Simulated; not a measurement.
What does the program print for the nuclei with this input?

The cell is a measured structure from the Crystallography Open Database (COD), atoms as given.

```yaml
crystal:
  lattice:
    - [6.814, 3.9340647343, 3.032]
    - [-6.814, 3.9340647343, 3.032]
    - [0.0, -7.8681294685, 3.032]
  atoms:
    - { symbol: Li, position: [0.4294, 0.6053, 0.2083] }
    - { symbol: Li, position: [0.2083, 0.4294, 0.6053] }
    - { symbol: Li, position: [0.6053, 0.2083, 0.4294] }
    - { symbol: Li, position: [0.8889, 0.7173, 0.1228] }
    - { symbol: Li, position: [0.1228, 0.8889, 0.7173] }
    - { symbol: Li, position: [0.7173, 0.1228, 0.8889] }
    - { symbol: Zn, position: [0.53672, 0.76988, 0.94369] }
    - { symbol: Zn, position: [0.94369, 0.53672, 0.76988] }
    - { symbol: Zn, position: [0.76988, 0.94369, 0.53672] }
    - { symbol: Zn, position: [0.4562, 0.23321, 0.05397] }
    - { symbol: Zn, position: [0.05397, 0.4562, 0.23321] }
    - { symbol: Zn, position: [0.23321, 0.05397, 0.4562] }
    - { symbol: P, position: [0.56877, 0.38527, 0.79246] }
    - { symbol: P, position: [0.79246, 0.56877, 0.38527] }
    - { symbol: P, position: [0.38527, 0.79246, 0.56877] }
    - { symbol: P, position: [0.282, 0.87388, 0.09732] }
    - { symbol: P, position: [0.09732, 0.282, 0.87388] }
    - { symbol: P, position: [0.87388, 0.09732, 0.282] }
    - { symbol: O, position: [0.6412, 0.5896, 0.9276] }
    - { symbol: O, position: [0.9276, 0.6412, 0.5896] }
    - { symbol: O, position: [0.5896, 0.9276, 0.6412] }
    - { symbol: O, position: [0.2958, 0.3554, 0.0212] }
    - { symbol: O, position: [0.0212, 0.2958, 0.3554] }
    - { symbol: O, position: [0.3554, 0.0212, 0.2958] }
    - { symbol: O, position: [0.398, 0.7641, 0.0911] }
    - { symbol: O, position: [0.0911, 0.398, 0.7641] }
    - { symbol: O, position: [0.7641, 0.0911, 0.398] }
    - { symbol: O, position: [0.5822, 0.2698, 0.9026] }
    - { symbol: O, position: [0.9026, 0.5822, 0.2698] }
    - { symbol: O, position: [0.2698, 0.9026, 0.5822] }
    - { symbol: O, position: [0.9732, 0.9722, 0.3023] }
    - { symbol: O, position: [0.3023, 0.9732, 0.9722] }
    - { symbol: O, position: [0.9722, 0.3023, 0.9732] }
    - { symbol: O, position: [0.74, 0.0228, 0.0757] }
    - { symbol: O, position: [0.0757, 0.74, 0.0228] }
    - { symbol: O, position: [0.0228, 0.0757, 0.74] }
    - { symbol: O, position: [0.369, 0.3118, 0.6487] }
    - { symbol: O, position: [0.6487, 0.369, 0.3118] }
    - { symbol: O, position: [0.3118, 0.6487, 0.369] }
    - { symbol: O, position: [0.3685, 0.6902, 0.6905] }
    - { symbol: O, position: [0.6905, 0.3685, 0.6902] }
    - { symbol: O, position: [0.6902, 0.6905, 0.3685] }
kpoints:
  mp_grid: { grid: [4, 4, 4] }
scf:
  occupations: { method: fermi_dirac, width: 0.02 }
hamiltonian:
  xc: pbe
  pseudopotentials: { kind: paw }
output:
  forces: true
  stress: true
  populations: true
  efg:
    quadrupole_moments_barn: { Li: -0.0401, Zn: 0.122, O: -0.02558 }
    contact_densities: true
```

```sh
dft run input.yaml --threads 4 --pin off --max-ram 8192MiB --backend cpu --events-out ev --progress --plain --runs-dir out
```

Of the output, the block on the nuclei alone is shown; the set-up, the SCF iterations, energies, forces and stress are cut. One atom of each set with nearly equal values is shown.

```
--- PAW observables at the nuclei: V_zz in 10²¹ V/m², potentials from the cell's mean, atoms counted from 1 ---
  atom   1  Li V_zz =    +0.057925   η = 0.6287   by run symmetry: allowed   C_q = -0.0562 MHz
            electrostatic potential = -169.430837 V   contact ρ = 94.614242 e/Å³
  atom   4  Li V_zz =    +0.105427   η = 0.5287   by run symmetry: allowed   C_q = -0.1022 MHz
            electrostatic potential = -169.273463 V   contact ρ = 94.582423 e/Å³
  atom   7  Zn V_zz =    +2.803704   η = 0.9365   by run symmetry: allowed   C_q = +8.2708 MHz
            electrostatic potential = -3940.999406 V   contact ρ = 166585.719007 e/Å³
  atom  10  Zn V_zz =    -1.959155   η = 0.3625   by run symmetry: allowed   C_q = -5.7794 MHz
            electrostatic potential = -3941.059620 V   contact ρ = 166586.046745 e/Å³
  atom  13  P  V_zz =    +0.454351   η = 0.4162   by run symmetry: allowed
            electrostatic potential = -1489.019517 V   contact ρ = 16007.402777 e/Å³
  atom  16  P  V_zz =    -0.720675   η = 0.9327   by run symmetry: allowed
            electrostatic potential = -1488.935948 V   contact ρ = 16007.556857 e/Å³
  atom  19  O  V_zz =   +10.023682   η = 0.4097   by run symmetry: allowed   C_q = -6.1999 MHz
            electrostatic potential = -620.266710 V   contact ρ = 2155.149121 e/Å³
  atom  22  O  V_zz =    +9.588419   η = 0.4575   by run symmetry: allowed   C_q = -5.9306 MHz
            electrostatic potential = -620.254646 V   contact ρ = 2155.232641 e/Å³
  atom  25  O  V_zz =    +9.683552   η = 0.4902   by run symmetry: allowed   C_q = -5.9895 MHz
            electrostatic potential = -620.470282 V   contact ρ = 2155.510007 e/Å³
  atom  28  O  V_zz =    +9.865401   η = 0.4727   by run symmetry: allowed   C_q = -6.1020 MHz
            electrostatic potential = -620.470946 V   contact ρ = 2155.338879 e/Å³
  atom  31  O  V_zz =    +9.671683   η = 0.5377   by run symmetry: allowed   C_q = -5.9821 MHz
            electrostatic potential = -620.294073 V   contact ρ = 2155.441088 e/Å³
  atom  34  O  V_zz =    +9.262038   η = 0.6330   by run symmetry: allowed   C_q = -5.7288 MHz
            electrostatic potential = -620.165889 V   contact ρ = 2155.634888 e/Å³
  atom  37  O  V_zz =    +9.089584   η = 0.5946   by run symmetry: allowed   C_q = -5.6221 MHz
            electrostatic potential = -620.302842 V   contact ρ = 2155.452453 e/Å³
  atom  40  O  V_zz =    +9.427255   η = 0.6092   by run symmetry: allowed   C_q = -5.8310 MHz
            electrostatic potential = -620.322524 V   contact ρ = 2155.297868 e/Å³
```

The run took 48 s of wall time (3.1 min of CPU time) and 2.4 GiB at its peak, on 4 threads of AMD EPYC 7B13 (Zen 3) (x86_64; 8 cores open to the job, memory cap 8.0 GiB, no GPU), a shared host with a load of 0.1 a core.

At this cell the PBE pressure is 6 GPa, so with PBE the cell would grow if it were relaxed. The largest force is 1.0 eV/Å, so the atoms aren't at the calculated equilibrium and relaxing them would move these values. With these PAW files V_zz is typically within 2 to 3 % of all-electron values, but misses above 10 % occur on Li.
